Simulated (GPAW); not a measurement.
# TiO (P-6m2) in GPAW: notebook, part 2 of 2

GPAW 26.7.0.

### 4 Phonons, LDA

Contents of run.py:

```python
import json
import numpy as np
from ase import Atoms
from ase.constraints import FixSymmetry
from ase.io import write
from ase.optimize import BFGS
from phonopy import Phonopy
from phonopy.structure.atoms import PhonopyAtoms
from gpaw import GPAW

atoms = Atoms(['Ti', 'O'],
              cell=[[3.031, 0.0, 0.0],
                    [-1.5155, 2.6249229989, 0.0],
                    [0.0, 0.0, 3.2377]],
              scaled_positions=[[0.6666666667, 0.3333333333, 0.0],
                                [0.0, 0.0, 0.5]],
              pbc=True)

calc = GPAW(mode='fd',
            h=0.16,
            xc='LDA',
            kpts={'size': (9, 9, 7), 'gamma': True},
            occupations={'name': 'fermi-dirac', 'width': 0.05},
            nbands=19,
            convergence={'density': 1e-06, 'eigenstates': 1e-09},
            maxiter=150,
            txt='gpaw.txt')
atoms.calc = calc
atoms.set_constraint(FixSymmetry(atoms))
BFGS(atoms, trajectory='relax.traj', logfile='-').run(fmax=0.005, steps=40)
atoms.set_constraint()
energy = atoms.get_potential_energy()
forces = atoms.get_forces()
calc.write('gs.gpw')
write('result.traj', atoms)
print('Cell:', atoms.cell.cellpar().round(4))
print(atoms.get_scaled_positions().round(5))

def force_constants(scale):
    unit = PhonopyAtoms(symbols=atoms.get_chemical_symbols(), cell=atoms.cell[:] * scale**(1 / 3),
                        scaled_positions=atoms.get_scaled_positions())
    ph = Phonopy(unit, supercell_matrix=np.diag([1, 1, 1]), primitive_matrix=np.eye(3), symprec=1e-4)
    ph.generate_displacements(distance=0.02)
    forces = []
    for i, sc in enumerate(ph.supercells_with_displacements):
        a = Atoms(sc.symbols, cell=sc.cell, scaled_positions=sc.scaled_positions, pbc=True)
        c = GPAW(mode='fd',
                 h=0.16,
                 xc='LDA',
                 kpts={'size': (9, 9, 7), 'gamma': True},
                 occupations={'name': 'fermi-dirac', 'width': 0.05},
                 nbands=19,
                 convergence={'density': 1e-06, 'eigenstates': 1e-09},
                 maxiter=150,
                 txt=f'disp-{scale:.3f}-{i:02d}.txt')
        a.calc = c
        f = a.get_forces()
        forces.append(f - f.mean(axis=0))
        print(f'displacement {i}: drift', f.mean(axis=0).round(5), flush=True)
    ph.forces = forces
    ph.produce_force_constants()
    ph.symmetrize_force_constants()
    return ph

qpoints = [[0.0, 0.0, 0.0]]
results = {}
for scale in [1.0]:
    ph = force_constants(scale)
    ph.run_qpoints(qpoints)
    nu = ph.qpoints.frequencies * 33.35641  # THz to cm^-1
    results[f'{scale:.3f}'] = nu.tolist()
    for qp, f in zip(qpoints, nu):
        print(scale, np.round(qp, 4), f.round(2))
json.dump(results, open('phonons.json', 'w'))
```

Potentials or basis: the program's PAW data sets (release 1.2.1) made for this functional, fd.

On the command line:

```bash
$ OMP_NUM_THREADS=1 python run.py
```

gpaw.txt:

```text
__  _  _
 | _ |_)|_||  |
 |__||  | ||/\| - 26.7.0

Input parameters:
  mode=FD(),
  convergence={'density': 1e-06, 'eigenstates': 1e-09},
  h=0.16,
  kpts=MonkhorstPack(size=(9, 9, 7), gamma=True),
  maxiter=150,
  nbands=19,
  occupations=Occupations(name='fermi-dirac', width=0.05),
  xc=XC(name='LDA')

Diagonalizing LCAO Hamiltonian
Converting LCAO to fd mode

       O

            Ti

Atoms  # Å, Bohr magnetons
|   | symbol |        x |         y |        z |    initial magnetic moments |
|---|--------|----------|-----------|----------|-----------------------------|
| 0 |     Ti | 1.515500 |  0.874974 | 0.000000 | ( 0.0000,  0.0000,  0.0000) |
| 1 |      O | 0.000000 | -0.000000 | 1.618850 | ( 0.0000,  0.0000,  0.0000) |

Unit cell  # Å
| periodic |         x |        y |        z |  lengths |     angles |
|----------|-----------|----------|----------|----------|------------|
|      yes |  3.031000 | 0.000000 | 0.000000 | 3.031000 |  90.000000 |
|      yes | -1.515500 | 2.624923 | 0.000000 | 3.031000 |  90.000000 |
|      yes |  0.000000 | 0.000000 | 3.237700 | 3.237700 | 120.000000 |

Number of symmetries: 12
Symmetry operations  # r_c * U_cc + t_c -> r_c
|    | kind |            matrix            |
|----|------|------------------------------|
|  0 |  σ   |  1, 1, 0,  0,-1, 0,  0, 0, 1 |
|  1 |  C2  |  1, 1, 0,  0,-1, 0,  0, 0,-1 |
|  2 |  E   |  1, 0, 0,  0, 1, 0,  0, 0, 1 |
|  3 |  σ   |  1, 0, 0,  0, 1, 0,  0, 0,-1 |
|  4 |  C3  |  0, 1, 0, -1,-1, 0,  0, 0, 1 |
|  5 |  S3  |  0, 1, 0, -1,-1, 0,  0, 0,-1 |
|  6 |  σ   |  0,-1, 0, -1, 0, 0,  0, 0, 1 |
|  7 |  C2  |  0,-1, 0, -1, 0, 0,  0, 0,-1 |
|  8 |  σ   | -1, 0, 0,  1, 1, 0,  0, 0, 1 |
|  9 |  C2  | -1, 0, 0,  1, 1, 0,  0, 0,-1 |
| 10 |  C3  | -1,-1, 0,  1, 0, 0,  0, 0, 1 |
| 11 |  S3  | -1,-1, 0,  1, 0, 0,  0, 0,-1 |

BZ-sampling:
  Number of BZ points: 567
  Number of IBZ points: 48

  Monkhorst-Pack size: [9, 9, 7]
  Monkhorst-Pack shift: [0, 0, 0]

K-points  # in reciprocal-cell coordinates
|     |                                coordinates |     weight |
|-----|--------------------------------------------|------------|
|   0 | (  0.00000000,   0.00000000,   0.00000000) | 0.00176367 |
|   1 | (  0.00000000,   0.00000000,   0.14285714) | 0.00352734 |
|   2 | (  0.00000000,   0.00000000,   0.28571429) | 0.00352734 |
|   3 | (  0.00000000,   0.00000000,   0.42857143) | 0.00352734 |
|   4 | (  0.11111111,   0.00000000,   0.00000000) | 0.01058201 |
|   5 | (  0.11111111,   0.00000000,   0.14285714) | 0.02116402 |
|   6 | (  0.11111111,   0.00000000,   0.28571429) | 0.02116402 |
|   7 | (  0.11111111,   0.00000000,   0.42857143) | 0.02116402 |
|   8 | (  0.22222222,  -0.11111111,   0.00000000) | 0.01058201 |
|   9 | (  0.22222222,  -0.11111111,   0.14285714) | 0.02116402 |
| ... |                                            |            |
|  47 | (  0.44444444,   0.44444444,   0.42857143) | 0.02116402 |

Uniform wave function grid shape: (np.int64(16), np.int64(16), np.int64(20))
Spin-components: 1 (collinear spins)
Bands:           19
Projectors:      11
Spin-degeneracy: 2
Datatype:        complex128

Parallelization:
  kpt:    1
  domain: 1
  band:   1

Density:
  Valence electrons: 18.0
  Components: 1
  Grid points: [16 16 20]
  Charge: 0.0  # |e|

Potential:
  Grid points: [16 16 20]

species:
  Ti:
    name:    Titanium
    Z:       22.0
    valence: 12
    core:    10
    charge:  0.0  # [|e|]
    compensation charges:
      type: gauss
      rc: 0.38  # [Å]
      lmax: 2
    cutoffs:
      filter: 2.23  # [Å]
      core: 1.02  # [Å]
    projectors
    | kind |    occ | energy [eV] | rcut [Å] |
    |------|--------|-------------|----------|
    |   3s |  2.000 |     -62.257 |    1.270 |
    |   4s |  2.000 |      -4.593 |    1.270 |
    |   3p |  6.000 |     -38.791 |    1.058 |
    |   4p |  0.000 |      -1.536 |    1.058 |
    |   3d |  2.000 |      -4.463 |    1.058 |
    |    d |        |      22.748 |    1.058 |

    Using partial waves for Ti as LCAO basis

  O:
    name:    Oxygen
    Z:       8.0
    valence: 6
    core:    2
    charge:  0.0  # [|e|]
    compensation charges:
      type: gauss
      rc: 0.21  # [Å]
      lmax: 2
    cutoffs:
      filter: 1.17  # [Å]
      core: 0.83  # [Å]
    projectors
    | kind |    occ | energy [eV] | rcut [Å] |
    |------|--------|-------------|----------|
    |   2s |  2.000 |     -23.752 |    0.688 |
    |   2p |  4.000 |      -9.195 |    0.598 |
    |    s |        |       3.459 |    0.688 |
    |    p |        |      18.016 |    0.598 |
    |    d |        |       0.000 |    0.619 |

    Using partial waves for O as LCAO basis

Reference energy: -25201.857128  # eV

eigensolver:
  PPCG
  Converge bands: occupied
  niter=2

density mixing:
  MSR1-Mixer
  Pratt-step length: 0.05
  Maximum mixing coefficient: 0.75
  Old densities: 10
  SVD Regularization: 0.005
  Good broyden scale: 1.0
  Trust region scale: 1.0
  Backstep threshold: 4.0
  History deletion threshold: 6.0
  Fourier metric: weight=20.0, sigma=0.015

occupation numbers:
  Fermi-Dirac:
    width: 0.0500  # eV

FastPoissonSolver using
    Stencil: 8*3+1=25 point O(h^6) finite-difference Laplacian
    FFT axes: [np.int64(0), np.int64(1), np.int64(2)]
    FST axes: []

xc functional:
  name: None
interpolation: tri-quintic # 5. degree polynomial

convergence criteria:
- Maximum integral of absolute [dens]ity change: 1e-06 electrons / valence electron
- Maximum integral of absolute [eigenst]ate change: 1e-09 eV^2 / valence electron
- Maximum [total energy] change in last 3 cyles: 0.0005 eV / valence electron
maximum number of iterations: 150

SCF iterations
|iter     | |      energy | eigst |  dens |
|---------|-|-------------|-------|-------|
|iter:   1| |  -18.575354 | +0.36 |       |
|iter:   2| |  -18.178087 | -0.91 | -1.01 |
|iter:   3| |  -17.514049 | -0.91 | -1.08 |
|iter:   4| |  -17.505380 | -1.95 | -1.56 |
|iter:   5| |  -17.506923c| -2.60 | -1.74 |
|iter:   6| |  -17.506351c| -3.24 | -2.49 |
|iter:   7| |  -17.506262c| -4.42 | -2.97 |
|iter:   8| |  -17.506262c| -5.38 | -3.63 |
|iter:   9| |  -17.506263c| -6.50 | -4.26 |
|iter:  10| |  -17.506263c| -7.48 | -5.03 |
|iter:  11| |  -17.506263c| -8.43 | -5.46 |
|iter:  12| |  -17.506263c| -9.30c| -5.98 |
|iter:  13| |  -17.506263c| -9.75c| -6.97c|

Converged in 13 steps
Energy contributions relative to reference atoms: (reference = -25201.857128)

Energy contributions:
  Kinetic:          -3.963333
  Coulomb:          -1.305679
  Zero:              0.521707
  External:          0.000000
  Xc:              -12.758159
  Entropy:          -0.001597
  Spinorbit:         0.000000
  ----------------------------
  Free energy:     -17.507061
  Extrapolated:    -17.506263

dipole moment: (-10.261017, 5.924201, -10.342115)  # |e|*Ang

Fermi level: 7.703
Eigenvalues  # (at kpt = [0.000, 0.000, 0.000])
| band index |      eig [eV] | occ [0-2] |
|------------|---------------|-----------|
|          0 |       -49.701 |     2.000 |
|          1 |       -26.320 |     2.000 |
|          2 |       -25.982 |     2.000 |
|          3 |       -25.980 |     2.000 |
|          4 |       -11.617 |     2.000 |
|          5 |         3.240 |     2.000 |
[... 9 lines left out ...]
|         15 |        21.677 |     0.000 |
|         16 |        23.322 |     0.000 |
|        ... |               |           |
|         18 |        25.450 |     0.000 |

Gap: 0.110 eV
Transition (v -> c):
  (s=0, k=3, n=8, [0.00, 0.00, 0.43]) -> (s=0, k=3, n=9, [0.00, 0.00, 0.43])
No difference between direct/indirect transitions

Forces  # eV/Ang
|        x |        y |       z |
|----------|----------|---------|
| -0.00000 | -0.00000 | 0.00000 |  # Ti   0
| -0.00000 | -0.00000 | 0.00000 |  # O    1

# Writing to gs.gpw (mode='')
```

Results:

```yaml
Free_energy: -17.5071 eV
Band_gap_on_the_k_mesh: 0.11 eV, direct
Highest_phonon_frequency_at_Γ_LO-TO_splitting_left_out: 73 cm⁻¹
Most_unstable_mode: 235i cm⁻¹
```

Final structure:
```cif
data_structure
_symmetry_space_group_name_H-M 'P 1'
_symmetry_Int_Tables_number 1
_cell_length_a 3.0310
_cell_length_b 3.0310
_cell_length_c 3.2377
_cell_angle_alpha 90.000
_cell_angle_beta 90.000
_cell_angle_gamma 120.000
_cell_volume 25.76
loop_
_atom_site_label
_atom_site_type_symbol
_atom_site_fract_x
_atom_site_fract_y
_atom_site_fract_z
_atom_site_occupancy
Ti1 Ti 0.66667 0.33333 0.00000 1
O1 O 0.00000 0.00000 0.50000 1
```

Phonon frequencies in cm⁻¹ (negative: imaginary):
```csv
q point,frequencies
"(0.000, 0.000, 0.000)",-235 0 0 0 73 73
```

Caveat: some modes are imaginary; the LO-TO splitting is left out; an odd mesh through Γ misses points on the zone boundary, where band edges often lie.

### 5 The runs side by side

```tsv
task	level	potentials or basis	cell	k mesh	cutoff (eV)	band path	band points	convergence	supercell	supercell k mesh	grid spacing	pressure (GPa)
band structure	RPBE	the program's PAW data sets (release 1.2.1) made for this functional, pw	as given	10 × 10 × 8	800	GMKGALHA,LM,KH	100	-	-	-	-	-30.9
band structure	revPBE	the program's PAW data sets (release 1.2.1) made for this functional, pw	as given	10 × 10 × 8	800	GMKGALHA,LM,KH	100	-	-	-	-	-32.0
phonons	LDA	the program's PAW data sets (release 1.2.1) made for this functional, fd	atoms relaxed	9 × 9 × 7	-	-	-	density=1e-06 eigenstates=1e-09	1 × 1 × 1	9 × 9 × 7	0.16 Å	-
```

Alike in all rows: no spin polarisation; smearing fermi-dirac 0.05 eV.

Caveats: the pressure on the cell as given is tens of GPa (some runs); semilocal functionals often make such compounds metallic where correlation or magnetic order opens a gap, which also shifts bond lengths (some runs); some modes are imaginary (some runs); the LO-TO splitting is left out (some runs); an odd mesh through Γ misses points on the zone boundary, where band edges often lie (some runs).

Total energies depend on the potentials used, so only differences within one code and one set of settings carry meaning.
